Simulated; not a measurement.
# CuO (Tenorite) (C2/c): settings compared

One crystal, CuO (Tenorite), is run at these levels: revPBE, BLYP; tasks: relaxation of cell and atoms.

All numbers are computed with an electronic-structure code; they aren't measurements. Logs are shortened: lines on timing, memory, paths and dates and some standing lists are left out, and cuts for length are marked.

**1. Starting point**

Symmetry: C2/c, No. 15, monoclinic system. Conventional cell: a = 4.684 Å, b = 3.423 Å, c = 5.129 Å, α = 90.00°, β = 99.54°, γ = 90.00°. Cu (site symmetry -1) is surrounded by 4 O at 1.95 to 1.96 Å. Around O (site symmetry 2) lie 4 Cu at 1.95 to 1.96 Å.

**2. Relaxation of cell and atoms, revPBE**

File input.yaml:

```yaml
crystal:
  lattice:
    - [2.34185, -1.7113, 0.0]
    - [2.34185, 1.7113, 0.0]
    - [-0.8500274268, 0.0, 5.0578693947]
  atoms:
    - { symbol: Cu, position: [0.5, 0.0, 0.5] }
    - { symbol: Cu, position: [0.0, 0.5, 0.0] }
    - { symbol: O, position: [0.4184, 0.5816, 0.75] }
    - { symbol: O, position: [0.5816, 0.4184, 0.25] }
hamiltonian:
  xc: revpbe
  pseudopotentials: { kind: paw }
kpoints:
  mp_grid: { grid: [10, 10, 5] }
scf:
  occupations: { method: fermi_dirac, width: 0.05 }
output:
  forces: true
  stress: true
relax:
  f_tol: 0.01
  max_steps: 40
  cell: { stress_tol: 0.05 }
```

Potentials or basis: built-in PAW.

On the command line:

```bash
$ dft run input.yaml --threads 2 --pin off --max-ram 5632MiB --backend cpu --events-out ev --progress --plain --runs-dir out
```

What it wrote:

```text
Warning: RAYON_NUM_THREADS=2 ignored (pool sized by the plan → 2); use --threads N
Engine: dft, x86_64-unknown-linux-gnu
Pseudopotentials: kind: paw
Pseudopotential: Cu, paw, valence charge 19, recommended cutoff 420 eV (normal), Cu.paw
Pseudopotential: O, paw, valence charge 6, recommended cutoff 420 eV (normal), O.paw
Functional definition: revPBE
  parameter kappa = 1.245
  parameter beta = 0.06672455060314922
  exchange = pbe_x(kappa = kappa, mu = beta*pi^2/3)
  correlation = pbe_c(beta = beta)
Crystal: 4 atoms, lattice volume = 40.540 Å³
Basis set: ecut = 420 eV, 787 PW (Γ), exchange–correlation on 40×40×72 points (8 copies of the dense FFT grid, shifted against one another)
Bands: 30, of which v1, the nominal top of the filled ones, is band 25 counted from 1 (24 counted from 0)
Symmetry: 4 space group operations
Space group: C2/c (ITA 15), of the structure as read, at distance tolerance 3.4e-5 Å
k-points: 141 of 500
Non-local potential: Cu, projectors of the file, l = 0: 3, l = 1: 2, l = 2: 3, l = 3: 1
Non-local potential: O, projectors of the file, l = 0: 2, l = 1: 2, l = 2: 1
PAW form: soft (Blöchl's): semilocal exchange-correlation on the pseudo side does not see the compensation charge
PAW frozen core: Cu, regenerated for the run's functional, and the local potential with it (the file was generated under x = pbe(κ = 0.804, μ = 0.2195149727645171), c = pbe(β = 0.06672455060314922))
PAW frozen core: O, regenerated for the run's functional, and the local potential with it (the file was generated under x = pbe(κ = 0.804, μ = 0.2195149727645171), c = pbe(β = 0.06672455060314922))
PAW one-centre angular grid: Cu, 590 points (default); XC on 64 Gauss nodes
PAW one-centre angular grid: O, 110 points (default); XC on 64 Gauss nodes
Initial density: superposition of atomic densities (neutral atoms: chi_scale 0, normalization atom), corrected by the library's trained network
Initial wavefunctions: pseudopotential atomic-orbital guess
Functional: x = revpbe(κ = 1.245, μ = 0.2195149727645171), c = pbe(β = 0.06672455060314922)
SCF iter   1: F=—  HF=-14392.219949 eV  |F-HF|=—  |Δ(HF+E_count)|=         —  Δρ=7.43e-3  dr2=9.37e-3  ethr=1.77e-3  ⟨swp⟩=5.8  Hψ=14770  notcnv=0
preconditioner: auto → Kerker (q_TF=auto, 2.825 Å⁻¹)  [metal: Δε(μ)=0.009 eV  Ē_g=11.333 eV  σ=0.050 eV  W_gap=0.05  n_scr=20 (ndim 8)  ℏωp=34.0 eV  f_vac=0.000  D(μ)=2.37/eV (n_scr^D=26)]
SCF iter   2: F=—  HF=-14392.218033 eV  |F-HF|=—  |Δ(HF+E_count)|=   1.92e-3  Δρ=2.66e-3  dr2=1.37e-3  ethr=1.87e-5  ⟨swp⟩=2.0  Hψ=8043  notcnv=0
SCF iter   3: F=—  HF=-14392.217838 eV  |F-HF|=—  |Δ(HF+E_count)|=   1.95e-4  Δρ=1.33e-3  dr2=5.18e-4  ethr=2.73e-6  ⟨swp⟩=2.0  Hψ=6422  notcnv=0
SCF iter   4: F=—  HF=-14392.217754 eV  |F-HF|=—  |Δ(HF+E_count)|=   8.46e-5  Δρ=3.58e-4  dr2=6.05e-5  ethr=1.04e-6  ⟨swp⟩=2.4  Hψ=6669  notcnv=0
SCF iter   5: F=—  HF=-14392.217777 eV  |F-HF|=—  |Δ(HF+E_count)|=   2.29e-5  Δρ=1.28e-4  dr2=5.40e-6  ethr=1.21e-7  ⟨swp⟩=2.5  Hψ=6778  notcnv=0
SCF iter   6: F=—  HF=-14392.217779 eV  |F-HF|=—  |Δ(HF+E_count)|=   2.38e-6  Δρ=2.51e-5  dr2=2.10e-7  ethr=1.08e-8  ⟨swp⟩=2.0  Hψ=6337  notcnv=0
SCF iter   7: F=-14392.217779 eV  HF=-14392.217779 eV  |F-HF|=2.13e-8  |Δ(HF+E_count)|=   2.79e-7  Δρ=1.36e-5  dr2=6.80e-8  ethr=2.00e-10  ⟨swp⟩=4.0  Hψ=15309  notcnv=0
SCF 1 converged in 7 iterations: F = -14392.217779 eV  dr2 = 6.80e-8
relax step   1: F+E_penalty+E_count = -14392.21777930 eV  Δ(F+E_penalty+E_count) = +0.000e0 eV  max|allowed force component| = 2.106e-1 eV/Å  Δτ_max = 0.0000 Å  P = +9.784 GPa  Ω = 40.540 Å³  (7 SCF iters, dr2 threshold 1.00e-7 eV, accepted)
Crystal: 4 atoms, lattice volume = 42.473 Å³
Basis set: ecut = 420 eV, 823 PW (Γ), exchange–correlation on 40×40×72 points (8 copies of the dense FFT grid, shifted against one another)
Initial density: handed on by an earlier stage of this run
Initial wavefunctions: those handed on with the density
iter 1 solved again at ethr=2.79e-5 eV; its pass at ethr=3.10e-3 eV (dr2=1.40e-2 eV) is discarded
SCF iter   1: F=—  HF=-14392.315297 eV  |F-HF|=—  |Δ(HF+E_count)|=         —  Δρ=8.04e-3  dr2=1.46e-2  ethr=2.79e-5  ⟨swp⟩=2.2  Hψ=23224  notcnv=0
preconditioner: auto → Kerker (q_TF=auto, 2.804 Å⁻¹)  [metal: Δε(μ)=0.007 eV  Ē_g=11.057 eV  σ=0.050 eV  W_gap=0.03  n_scr=20 (ndim 8)  ℏωp=33.2 eV  f_vac=0.010  D(μ)=2.47/eV (n_scr^D=26)]
SCF iter   2: F=—  HF=-14392.313776 eV  |F-HF|=—  |Δ(HF+E_count)|=   1.52e-3  Δρ=3.49e-3  dr2=2.76e-3  ethr=2.79e-5  ⟨swp⟩=1.4  Hψ=4284  notcnv=0
SCF iter   3: F=—  HF=-14392.313700 eV  |F-HF|=—  |Δ(HF+E_count)|=   7.68e-5  Δρ=1.10e-3  dr2=3.72e-4  ethr=5.52e-6  ⟨swp⟩=2.0  Hψ=6188  notcnv=0
SCF iter   4: F=—  HF=-14392.313751 eV  |F-HF|=—  |Δ(HF+E_count)|=   5.11e-5  Δρ=4.35e-4  dr2=5.12e-5  ethr=7.44e-7  ⟨swp⟩=2.1  Hψ=5743  notcnv=0
SCF iter   5: F=—  HF=-14392.313776 eV  |F-HF|=—  |Δ(HF+E_count)|=   2.56e-5  Δρ=9.68e-5  dr2=3.27e-6  ethr=1.02e-7  ⟨swp⟩=2.0  Hψ=6558  notcnv=0
SCF iter   6: F=—  HF=-14392.313778 eV  |F-HF|=—  |Δ(HF+E_count)|=   1.75e-6  Δρ=3.16e-5  dr2=3.74e-7  ethr=8.00e-10  ⟨swp⟩=3.0  Hψ=17622  notcnv=0
SCF iter   7: F=-14392.313778 eV  HF=-14392.313778 eV  |F-HF|=1.85e-8  |Δ(HF+E_count)|=   3.53e-7  Δρ=1.25e-5  dr2=5.81e-8  ethr=7.47e-10  ⟨swp⟩=4.0  Hψ=13332  notcnv=0
SCF 2 converged in 7 iterations: F = -14392.313778 eV  dr2 = 5.81e-8
[... 208 lines left out ...]
SCF iter   5: F=—  HF=-14392.493402 eV  |F-HF|=—  |Δ(HF+E_count)|=   3.62e-9  Δρ=8.32e-6  dr2=1.84e-8  ethr=6.77e-11  ⟨swp⟩=1.0  Hψ=4230  notcnv=0
SCF iter   6: F=—  HF=-14392.493402 eV  |F-HF|=—  |Δ(HF+E_count)|=   3.72e-9  Δρ=2.98e-6  dr2=2.45e-9  ethr=3.68e-11  ⟨swp⟩=2.4  Hψ=5587  notcnv=0
SCF iter   7: F=—  HF=-14392.493402 eV  |F-HF|=—  |Δ(HF+E_count)|=  4.98e-10  Δρ=4.28e-7  dr2=4.94e-11  ethr=4.90e-12  ⟨swp⟩=2.0  Hψ=5416  notcnv=0
SCF iter   8: F=-14392.493402 eV  HF=-14392.493402 eV  |F-HF|=3.64e-12  |Δ(HF+E_count)|=  5.46e-12  Δρ=5.86e-8  dr2=4.75e-13  ethr=1.00e-12  ⟨swp⟩=4.0  Hψ=13138  notcnv=0
SCF 20 converged in 8 iterations: F = -14392.493402 eV  dr2 = 4.75e-13
relax step  20: F+E_penalty+E_count = -14392.49340198 eV  Δ(F+E_penalty+E_count) = +1.174e-6 eV  max|allowed force component| = 4.201e-5 eV/Å  Δτ_max = 0.0001 Å  P = -0.000 GPa  Ω = 45.979 Å³  energy of the carried Pulay correction = -1.068e-4 eV  (8 SCF iters, accepted)
iter 1 solved again at ethr=9.37e-8 eV; its pass at ethr=3.10e-3 eV (dr2=4.69e-5 eV) is discarded
SCF iter   1: F=—  HF=-14392.493627 eV  |F-HF|=—  |Δ(HF+E_count)|=         —  Δρ=1.56e-4  dr2=4.08e-7  ethr=9.37e-8  ⟨swp⟩=3.0  Hψ=26240  notcnv=0
SCF iter   2: F=—  HF=-14392.493627 eV  |F-HF|=—  |Δ(HF+E_count)|=   8.62e-9  Δρ=1.29e-5  dr2=3.89e-8  ethr=8.16e-10  ⟨swp⟩=2.0  Hψ=7056  notcnv=0
SCF iter   3: F=—  HF=-14392.493627 eV  |F-HF|=—  |Δ(HF+E_count)|=   5.58e-9  Δρ=1.38e-5  dr2=4.47e-8  ethr=7.78e-11  ⟨swp⟩=2.0  Hψ=7771  notcnv=0
SCF iter   4: F=—  HF=-14392.493627 eV  |F-HF|=—  |Δ(HF+E_count)|=   1.40e-8  Δρ=1.87e-6  dr2=8.66e-10  ethr=7.78e-11  ⟨swp⟩=2.0  Hψ=6937  notcnv=0
SCF iter   5: F=-14392.493627 eV  HF=-14392.493627 eV  |F-HF|=4.00e-11  |Δ(HF+E_count)|=  1.64e-10  Δρ=3.18e-7  dr2=2.80e-11  ethr=1.00e-12  ⟨swp⟩=2.7  Hψ=16471  notcnv=0
SCF 21 converged in 5 iterations: F = -14392.493627 eV  dr2 = 2.80e-11
relax step  21: F+E_penalty+E_count = -14392.49362689 eV  Δ(F+E_penalty+E_count) = -2.249e-4 eV  max|allowed force component| = 2.184e-6 eV/Å  Δτ_max = 0.0000 Å  P = +0.003 GPa  Ω = 45.979 Å³  stress off target by 5.76e-2 GPa  SCF on the basis re-selected at this cell (its energy is not comparable with the rows above)  (5 SCF iters)
basis re-selected at this cell: Δ(F+E_penalty+E_count) = -2.249e-4 eV, ΔP = +0.004 GPa vs the last step (what re-selecting the basis moved, of the pressure what is left beyond the Pulay correction that the steps carried, after the strain that the cell walked since its last selection, with what the two solves' SCF thresholds leave and, on support functions, any second-order correction that the steps lacked; it is no measure of the basis error at this ecutwfc). This SCF's stress stands 5.76e-2 GPa from its target on what of the cell is left free (relax.cell.stress_tol is 5.00e-2 GPa) and its largest allowed force component is 2.18e-6 eV/Å (relax.f_tol is 1.00e-2 eV/Å): not within both, so this SCF does not close the relaxation
Crystal: 4 atoms, lattice volume = 45.983 Å³
iter 1 solved again at ethr=1.09e-8 eV; its pass at ethr=3.10e-3 eV (dr2=5.43e-6 eV) is discarded
SCF iter   1: F=—  HF=-14392.493791 eV  |F-HF|=—  |Δ(HF+E_count)|=         —  Δρ=2.13e-4  dr2=5.00e-6  ethr=1.09e-8  ⟨swp⟩=3.0  Hψ=21482  notcnv=0
preconditioner: auto → LDOS  [metal: Δε(μ)=0.001 eV  Ē_g=10.923 eV  σ=0.050 eV  W_gap=0.01  n_scr=16 (ndim 8)  ℏωp=31.9 eV  f_vac=0.066  D(μ)=2.54/eV (n_scr^D=20)  β→1.0]
SCF iter   2: F=—  HF=-14392.493645 eV  |F-HF|=—  |Δ(HF+E_count)|=   1.46e-4  Δρ=2.63e-5  dr2=1.11e-7  ethr=1.00e-8  ⟨swp⟩=2.2  Hψ=6763  notcnv=0
SCF iter   3: F=—  HF=-14392.493645 eV  |F-HF|=—  |Δ(HF+E_count)|=   3.61e-8  Δρ=1.54e-5  dr2=5.07e-8  ethr=1.66e-11  ⟨swp⟩=4.8  Hψ=16114  notcnv=0
SCF iter   4: F=—  HF=-14392.493645 eV  |F-HF|=—  |Δ(HF+E_count)|=   1.11e-8  Δρ=7.37e-6  dr2=1.18e-8  ethr=1.01e-10  ⟨swp⟩=2.0  Hψ=7488  notcnv=0
SCF iter   5: F=-14392.493645 eV  HF=-14392.493645 eV  |F-HF|=3.93e-10  |Δ(HF+E_count)|=   5.11e-9  Δρ=1.34e-6  dr2=4.56e-10  ethr=1.66e-11  ⟨swp⟩=4.0  Hψ=13987  notcnv=0
SCF 22 converged in 5 iterations: F = -14392.493645 eV  dr2 = 4.56e-10
relax step  22: F+E_penalty+E_count = -14392.49364474 eV  Δ(F+E_penalty+E_count) = -1.785e-5 eV  max|allowed force component| = 4.576e-5 eV/Å  Δτ_max = 0.0002 Å  P = -0.002 GPa  Ω = 45.983 Å³  energy of the carried Pulay correction = -1.352e-5 eV  (5 SCF iters, dr2 threshold 8.31e-9 eV, accepted)
iter 1 solved again at ethr=8.56e-8 eV; its pass at ethr=3.10e-3 eV (dr2=4.28e-5 eV) is discarded
SCF iter   1: F=—  HF=-14392.493795 eV  |F-HF|=—  |Δ(HF+E_count)|=         —  Δρ=1.93e-5  dr2=2.01e-8  ethr=8.56e-8  ⟨swp⟩=3.0  Hψ=26237  notcnv=0
SCF iter   2: F=—  HF=-14392.493649 eV  |F-HF|=—  |Δ(HF+E_count)|=   1.47e-4  Δρ=3.25e-6  dr2=1.51e-9  ethr=4.02e-11  ⟨swp⟩=2.1  Hψ=7855  notcnv=0
SCF iter   3: F=—  HF=-14392.493649 eV  |F-HF|=—  |Δ(HF+E_count)|=  6.37e-10  Δρ=2.00e-6  dr2=9.68e-10  ethr=3.03e-12  ⟨swp⟩=2.0  Hψ=7487  notcnv=0
SCF iter   4: F=—  HF=-14392.493649 eV  |F-HF|=—  |Δ(HF+E_count)|=  2.60e-10  Δρ=5.65e-7  dr2=7.96e-11  ethr=1.94e-12  ⟨swp⟩=2.1  Hψ=6838  notcnv=0
SCF iter   5: F=-14392.493649 eV  HF=-14392.493649 eV  |F-HF|=1.09e-11  |Δ(HF+E_count)|=  3.64e-12  Δρ=2.45e-7  dr2=1.81e-11  ethr=1.00e-12  ⟨swp⟩=4.0  Hψ=14414  notcnv=0
SCF 23 converged in 5 iterations: F = -14392.493649 eV  dr2 = 1.81e-11
relax step  23: F+E_penalty+E_count = -14392.49364857 eV  Δ(F+E_penalty+E_count) = -3.831e-6 eV  max|allowed force component| = 5.084e-5 eV/Å  Δτ_max = 0.0000 Å  P = -0.002 GPa  Ω = 45.983 Å³  stress off target by 1.70e-2 GPa  SCF on the basis re-selected at this cell (its energy is not comparable with the rows above)  (5 SCF iters)
basis re-selected at this cell: Δ(F+E_penalty+E_count) = -3.831e-6 eV, ΔP = -0.000 GPa vs the last step (what re-selecting the basis moved, of the pressure what is left beyond the Pulay correction that the steps carried, after the strain that the cell walked since its last selection, with what the two solves' SCF thresholds leave and, on support functions, any second-order correction that the steps lacked; it is no measure of the basis error at this ecutwfc). This SCF's stress stands 1.70e-2 GPa from its target on what of the cell is left free (relax.cell.stress_tol is 5.00e-2 GPa) and its largest allowed force component is 5.08e-5 eV/Å (relax.f_tol is 1.00e-2 eV/Å): within both
SCF converged after 5 iterations
Free energy (F): -14392.493649 eV
Harris-Foulkes:  -14392.493649 eV  (|F-HF|=1.09e-11)
Internal energy: -14392.472830 eV  (E = F + TS)
E sigma→0 (E₀):  -14392.483239 eV
Entropy (-TS):   -0.020819 eV (-5.205 meV/atom)
Fermi energy:    10.326061 eV
--- Per-component energies (eV) ---
  E_band       = -947.232733
  E_kinetic    = 940.174448
  E_local      = -10294.515915  (includes V_loc(G=0)·N_el)
  E_nonlocal   = 875.392994
  E_hartree    = 4456.582847
  E_xc         = -323.370749
  E_vxc        = -414.240922  (∫ρ·V_xc dr)
  E_paw        = -3648.142597  (= ΣΔE_a)
  E_vpaw       = -967.214184  (= ΣTr[D̂ρ^β])
  E_aug_tail   = 0.005619  (compensation charges beyond the density's cutoff)
  E_ewald      = -6398.508622
  E_core_change = -0.090853  (= ΣΔE_core)
  E_smearing   = -0.020819  (= −TS)
  E_closure    = 0.000000  (closes the sum)
  Σ components = -14392.493649   (vs F -14392.493649, Δ=0.00e0)
--- Forces (eV/Å), atoms counted from 1 ---
  atom   1  Cu     0.00000000     0.00000000     0.00000000
  atom   2  Cu     0.00000000     0.00000000    -0.00000000
  atom   3  O      0.00000000     0.00005084     0.00000000
  atom   4  O      0.00000000    -0.00005084     0.00000000
  max |Σ_I F_I| component: 1.51e-28 eV/Å
--- Stress (GPa, compression-positive) ---
       -0.016686       0.000000       0.001960
        0.000000       0.012328       0.000000
        0.001960       0.000000      -0.002784
  P = ⅓ Tr σ = -0.0024 GPa (-0.024 kbar)
--- Relaxed structure (18 steps of the walk, 18 accepted, 5 SCFs on fresh bases) ---
  F+E_penalty+E_count = -14392.49364857 eV   max|allowed force component| = 5.084e-5 eV/Å   (the final SCF, on the basis selected at the relaxed cell)
  cell:  # Å, volume = 45.9828 Å³
    - [2.102217104716672, -2.1050608553401067, 0.1650839284660891]
    - [2.102217104716672, 2.1050608553401067, 0.1650839284660891]
    - [-0.4065030837806787, 2.3460145740976924e-17, 5.163524498317122]
  atoms:
    - { symbol: Cu, position: [0.5, 1.3877787807814457e-17, 0.4999999999999999] }
    - { symbol: Cu, position: [1.3010426069826053e-18, 0.5, 0.0] }
    - { symbol: O, position: [0.4999554238167103, 0.5000445761832898, 0.7499999999999998] }
    - { symbol: O, position: [0.5000445761832897, 0.4999554238167103, 0.24999999999999997] }
```

Run time: 3.8 min. Hardware: 2 threads of Intel Xeon at 2.50GHz (Skylake/Cascade Lake), shared host; peak memory 0.47 GiB.

Results:

```yaml
Free_energy: -14392.4936 eV
Relaxed_volume: 11.50 Å³/atom
Relaxed_cell: a = 2.980 Å, b = 2.980 Å, c = 5.180 Å, α = 90.01°, β = 90.01°, γ = 89.90°
Space_group_after_relaxing_to_0.05_Å: P4_2/mmc (No. 131)
Energy_gained_by_relaxing: 69.0 meV/atom
Ionic_steps: 23
Pressure_after_relaxing: 0.0 GPa
```

Step by step:
```tsv
step	energy change (eV)	largest force (eV/Å)	volume (Å³)
1	0.0000	0.2106	40.54
2	-0.0960	0.2235	42.47
3	-0.1470	0.1098	44.49
4	-0.1587	0.0122	44.40
5	-0.1651	0.0199	44.75
6	-0.1667	0.0032	44.59
7	-0.1667	0.0002	44.61
8	-0.2228	0.0018	44.61
9	-0.2471	0.0060	45.33
10	-0.2536	0.0251	45.80
11	-0.2546	0.0004	45.72
12	-0.2545	0.0001	45.75
13	-0.2545	0.0002	45.74
14	-0.2690	0.0020	45.74
15	-0.2728	0.0007	45.89
16	-0.2733	0.0002	45.96
17	-0.2733	0.0001	45.95
18	-0.2753	0.0003	45.95
19	-0.2756	0.0001	45.98
20	-0.2756	0.0000	45.98
21	-0.2758	0.0000	45.98
22	-0.2759	0.0000	45.98
23	-0.2759	0.0001	45.98
```

Final structure:
```
Cu O
1.0
     2.10222   -2.10506    0.16508
     2.10222    2.10506    0.16508
    -0.40650    0.00000    5.16352
Cu O
2 2
Direct
  0.50000 0.00000 0.50000
  0.00000 0.50000 0.00000
  0.49996 0.50004 0.75000
  0.50004 0.49996 0.25000
```

Caveat: the plane-wave basis is chosen anew once the cell has moved, so the energies of steps on either side of that aren't comparable; the pressure holds a Pulay correction of +0.6 GPa for the finite cutoff; the volume moved by +13 % from the deposited cell, more than functionals usually miss; the run has no spin polarisation; the PAW data sets come from PBE, with cores solved anew for the run's functional, which leaves a small shift of forces and pressure. Zero-point motion and thermal expansion aren't in these numbers.

**3. Relaxation of cell and atoms, BLYP**

Edit input.yaml of step 2 so:

```diff
@@ -11,3 +11,3 @@
 hamiltonian:
-  xc: revpbe
+  xc: blyp
   pseudopotentials: { kind: paw }
@@ -20,2 +20,6 @@
   stress: true
+  write_density: true
+  write_potential: true
+  elf: true
+  volumetric_format: npy
 relax:
```

Potentials or basis: built-in PAW.

On the command line:

```bash
$ dft run input.yaml --threads 2 --pin off --max-ram 5632MiB --backend cpu --events-out ev --progress --plain --runs-dir out
```

It took 4 min on 2 threads of Intel Xeon at 2.50GHz (Skylake/Cascade Lake), shared host; peak memory 0.48 GiB.

Results (log left out):

```
Free energy                            : -14404.8835 eV
Relaxed volume                         : 11.65 Å³/atom
Relaxed cell                           : a = 2.994 Å, b = 2.994 Å, c = 5.196 Å, α = 90.01°, β = 90.01°, γ = 89.92°
Space group after relaxing (to 0.05 Å) : P4_2/mmc (No. 131)
Energy gained by relaxing              : 96.7 meV/atom
Ionic steps                            : 22
Pressure after relaxing                : 0.0 GPa
Band gap on the k mesh                 : none (metal or under the smearing width)
```

Step by step:
| step | energy change (eV) | largest force (eV/Å) | volume (Å³) |
| --- | --- | --- | --- |
| 1 | 0.0000 | 0.2267 | 40.54 |
| 2 | -0.1438 | 0.2497 | 42.89 |
| 3 | -0.2104 | 0.1378 | 45.06 |
| 4 | -0.2246 | 0.0021 | 44.83 |
| 5 | -0.2329 | 0.0234 | 45.26 |
| 6 | -0.2350 | 0.0044 | 45.03 |
| 7 | -0.2350 | 0.0001 | 45.06 |
| 8 | -0.3163 | 0.0011 | 45.06 |
| 9 | -0.3507 | 0.0063 | 45.88 |
| 10 | -0.3577 | 0.0133 | 46.43 |
| 11 | -0.3590 | 0.0003 | 46.31 |
| 12 | -0.3588 | 0.0006 | 46.34 |
| 13 | -0.3785 | 0.0012 | 46.34 |
| 14 | -0.3828 | 0.0013 | 46.46 |
| 15 | -0.3834 | 0.0001 | 46.55 |
| 16 | -0.3834 | 0.0000 | 46.57 |
| 17 | -0.3861 | 0.0001 | 46.57 |
| 18 | -0.3864 | 0.0001 | 46.59 |
| 19 | -0.3864 | 0.0001 | 46.59 |
| 20 | -0.3866 | 0.0001 | 46.59 |
| 21 | -0.3867 | 0.0000 | 46.59 |
| 22 | -0.3867 | 0.0000 | 46.59 |

Final structure:
```
Cu O
1.0
     2.11238   -2.11588    0.16610
     2.11238    2.11588    0.16610
    -0.40801    0.00000    5.18024
Cu O
2 2
Direct
  0.50000 0.00000 0.50000
  0.00000 0.50000 0.00000
  0.49997 0.50003 0.75000
  0.50003 0.49997 0.25000
```

Levels at points of the mesh, in eV from the Fermi level:
```
             k point  band 22  band 23  band 24  band 25  band 26  band 27  band 28  band 29
  (0.00, 0.00, 0.00)    -2.23    -2.19    -1.83     0.66     0.66     1.40     6.28     7.06
 (0.00, -0.50, 0.00)    -1.80    -1.51    -1.43     0.21     0.47     3.90     5.71     6.30
(-0.50, -0.50, 0.00)    -2.28    -1.55    -1.18    -1.18     1.06     2.42     7.13     9.42
```

Caveat: the plane-wave basis is chosen anew once the cell has moved, so the energies of steps on either side of that aren't comparable; the pressure holds a Pulay correction of +0.8 GPa for the finite cutoff; the volume moved by +15 % from the deposited cell, more than functionals usually miss; the run has no spin polarisation; semilocal functionals often make such compounds metallic where correlation or magnetic order opens a gap, which also shifts bond lengths; the PAW data sets come from PBE, with cores solved anew for the run's functional, which leaves a small shift of forces and pressure. With open d or f shells a metallic result of BLYP can be an artefact of self-interaction; +U or a hybrid may open a gap.
